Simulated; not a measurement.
Input file:

```yaml
crystal:
  lattice:
    - [4.206, 0.0, 0.0]
    - [0.0, 4.206, 0.0]
    - [0.0, 0.0, 7.077]
  atoms:
    - { symbol: Na, position: [0.0, 0.5, 0.64] }
    - { symbol: Na, position: [0.5, 0.0, 0.36] }
    - { symbol: Mn, position: [0.0, 0.0, 0.0], spin: 4.5 }
    - { symbol: Mn, position: [0.5, 0.5, 0.0], spin: 4.5 }
    - { symbol: As, position: [0.0, 0.5, 0.213] }
    - { symbol: As, position: [0.5, 0.0, 0.787] }
basis:
  ecutwfc: 500
kpoints:
  mp_grid: { grid: [8, 8, 6] }
hamiltonian:
  xc: r2scan
scf:
  occupations: { method: gaussian, width: 0.1 }
output:
  forces: true
  stress: true
  eigenvalues: true
  populations: true
magnetization:
  spin_polarized: true
relax:
  adjacent_minimum: "off"
  f_tol: 0.005
  max_steps: 80
  cell: { stress_tol: 0.05 }
```

Launched with
```bash
dft run input.yaml --threads 1 --pin off --max-ram 2560MiB --backend cpu --events-out ev --progress --plain --runs-dir out
```

The calculation used an electronic-structure code, DFT r2SCAN, scalar-relativistic, plane waves, PAW.

Abridged output (final results; tables in files aren't shown):

```
SCF 5 converged in 14 iterations: F = -20517.572040 eV  dr2 = 2.02e-11
WARN: an SCF from antiferromagnetic starting moments (0.00, 0.00, -4.50, 4.50, 0.00, 0.00 Bohr magnetons, atom by atom) was not made, by what the run has read of turns of its moments that order reads lower: the deck asks for what bars it, or types moments that do (magnetization.spin_polarized, in the input reference, names some of the keys), or the run goes by scf.lower_state_search: light, the default, which as a rule tries one only behind a close that has lost an order of both signs, or on which an open d or half-filled 4f shell of a PAW file has lost a moment that was set nearer to Hund's than to what is left; or, under a Hubbard U, one that names an f shell that the input leaves bare bes ...
SCF converged after 14 iterations
Stability not checked: this state was not tested for a lower state beside it, because the mixer in use, unlike msr1, does not test its closes by its own steps (another_mixer; see scf.mixing.algorithm and scf.lower_state_search)
Magnetization: 9.4549 μB (43.7275 up, 34.2725 down)
Absolute magnetization: 9.5569 μB (∫|ρ↑−ρ↓|, with the PAW one-centre terms)
Spin contamination: 0.1457 ħ² per cell (⟨S²⟩ above its minimum at these occupations)
Per-site moments (μB) at R_I (Å): [(0.02496682, 1.24671628), (0.02496682, 1.24671628), (4.22376040, 1.08379685), (4.22376040, 1.08379685), (0.02353551, 1.08379685), (0.02353551, 1.08379685)]
Free energy (F): -20517.572040 eV
Harris-Foulkes:  -20517.572040 eV  (|F-HF|=1.82e-11)
Internal energy: -20517.563216 eV  (E = F + TS)
E sigma→0 (E₀):  -20517.567628 eV
Entropy (-TS):   -0.008824 eV (-1.471 meV/atom)
Fermi energy:    8.096421 eV
--- Per-component energies (eV) ---
  E_band       = -1663.893283
  E_kinetic    = 1046.669122
  E_local      = -12179.744964  (includes V_loc(G=0)·N_el)
  E_nonlocal   = -601.743669
  E_hartree    = 5470.744109
  E_xc         = -437.096637
  E_vxc        = -595.389063  (∫ρ·V_xc dr)
  E_paw        = -6865.006075  (= ΣΔE_a)
  E_vpaw       = -315.492857  (= ΣTr[D̂ρ^β])
  E_aug_tail   = -0.000021  (compensation charges beyond the density's cutoff)
  E_vtau       = 40.320344  (kinetic-family band-sum trace: ∫τ·v_τ [+ j·A + Jᵃ·Aᵃ] dr)
  E_ewald      = -6947.851645
  E_core_change = -3.533436  (= ΣΔE_core)
  E_smearing   = -0.008824  (= −TS)
--- Forces (eV/Å), atoms counted from 1 ---
  atom   1  Na     0.00000000     0.00000000    -0.00096120
  atom   2  Na     0.00000000     0.00000000     0.00096120
  atom   3  Mn     0.00000000     0.00000000     0.00000000
  atom   4  Mn     0.00000000     0.00000000     0.00000000
  atom   5  As     0.00000000     0.00000000    -0.00057269
  atom   6  As     0.00000000     0.00000000     0.00057269
--- Stress (GPa, compression-positive) ---
        0.007220       0.000000       0.000000
        0.000000       0.007220       0.000000
        0.000000       0.000000       0.018566
  P = ⅓ Tr σ = 0.0110 GPa (0.110 kbar)
--- Band table (eV; the first three rows and the last of 120) ---
  k-point 0 ↑: bands = ["-77.6013", "-77.5940", "-47.0260", "-47.0243", "-45.1034", "-45.1034", "-45.0844", "-45.0755", "-45.0593", "-45.0593", "-27.7270", "-27.7270", "-27.7268", "-27.7268", "-27.7265", "-27.7259", "-27.7212", "-27.7212", "-27.7185", "-27.7182", "-17.4495", "-17.4489", "-17.4489", "-17.4392", "-17.4352", "-17.4352", "-4.0348", "-3.0430", "2.4315", "2.9839", "3.2696", "3.2696", "3.3364", "4.2692", "4.2692", "4.4320", "4.8787", "4.9108", "5.2470", "6.0232", "6.0232", "7.9884", "8.6405", "8.6613", "8.6613", "10.1504", "10.7050", "12.2534", "12.8606", "12.8606", "14.1715", "15.4371", "16.5797"]
  k-point 1 ↑: bands = ["-77.6013", "-77.5940", "-47.0260", "-47.0243", "-45.1034", "-45.1034", "-45.0844", "-45.0755", "-45.0593", "-45.0593", "-27.7270", "-27.7270", "-27.7269", "-27.7269", "-27.7265", "-27.7259", "-27.7213", "-27.7212", "-27.7185", "-27.7182", "-17.4495", "-17.4489", "-17.4489", "-17.4393", "-17.4352", "-17.4352", "-4.0137", "-3.0738", "2.4754", "2.9526", "3.2669", "3.2669", "3.3364", "4.2718", "4.2718", "4.4335", "4.8787", "4.9835", "5.2470", "6.0399", "6.0399", "7.4514", "8.5990", "8.5990", "9.2420", "10.1958", "10.7526", "12.0725", "13.0580", "13.0580", "13.7498", "15.7933", "16.0776"]
  k-point 2 ↑: bands = ["-77.6013", "-77.5940", "-47.0260", "-47.0243", "-45.1034", "-45.1034", "-45.0844", "-45.0755", "-45.0593", "-45.0593", "-27.7270", "-27.7270", "-27.7269", "-27.7269", "-27.7265", "-27.7259", "-27.7213", "-27.7212", "-27.7185", "-27.7182", "-17.4493", "-17.4489", "-17.4489", "-17.4395", "-17.4352", "-17.4352", "-3.9673", "-3.1395", "2.5892", "2.8642", "3.2616", "3.2616", "3.3365", "4.2770", "4.2770", "4.4365", "4.8786", "5.1632", "5.2470", "6.0746", "6.0746", "6.8488", "8.4790", "8.4790", "9.9711", "10.3239", "10.8843", "11.7211", "13.0712", "13.5534", "13.5534", "15.3908", "15.7042"]
  k-point 59 ↓: bands = ["-71.6843", "-71.6843", "-47.0189", "-47.0189", "-39.2154", "-39.2154", "-39.1963", "-39.1963", "-39.1475", "-39.1475", "-27.7176", "-27.7176", "-27.7148", "-27.7148", "-27.7140", "-27.7140", "-27.7131", "-27.7131", "-27.7046", "-27.7046", "-17.4463", "-17.4463", "-17.4336", "-17.4336", "-17.4285", "-17.4285", "-2.7698", "-2.7698", "3.6543", "3.6543", "5.0406", "5.0406", "5.4830", "5.4830", "7.9303", "7.9303", "8.7531", "8.7531", "9.5377", "9.5377", "9.9629", "9.9629", "11.1553", "11.1553", "12.6496", "12.6496", "13.2627", "13.2627", "13.8237", "13.8237", "14.5673", "14.5673", "19.4200"]
--- Relaxed structure (4 steps of the walk, 4 accepted, 1 SCFs on fresh bases) ---
  F+E_penalty+E_count = -20517.57204006 eV   max|allowed force component| = 9.612e-4 eV/Å   (the final SCF, on the basis selected at the relaxed cell)
  cell:  # Å, volume = 129.5413 Å³
    - [4.27315880, 0.0, 0.0]
    - [0.0, 4.27315880, 0.0]
    - [0.0, 0.0, 7.09430811]
  atoms:
    - { symbol: Na, position: [0.0, 0.5, 0.64156443] }
    - { symbol: Na, position: [0.5, 0.0, 0.35843556] }
    - { symbol: Mn, position: [0.0, 0.0, 0.0] }
    - { symbol: Mn, position: [0.5, 0.5, 0.0] }
    - { symbol: As, position: [0.0, 0.5, 0.21554085] }
    - { symbol: As, position: [0.5, 0.0, 0.78445914] }
--- Löwdin populations: 6 sites ---
  site symbol q [e]    m [muB]
     0     Na      8.3995     0.0193
     1     Na      8.3995     0.0193
     2     Mn     14.0500     4.4971
     3     Mn     14.0500     4.4971
     4     As     16.3200     0.1449
     5     As     16.3200     0.1449
  spilling = 0.005912 (of n_electrons = 78.000000)
```

The relaxation met its thresholds.

It took 13 min on 1 thread of Arm Neoverse V1 (shared host), peak memory 1.1 GiB.

The state reached may not be the lowest one. The program reads another magnetic order as possibly lower. Only parallel moments were tried here.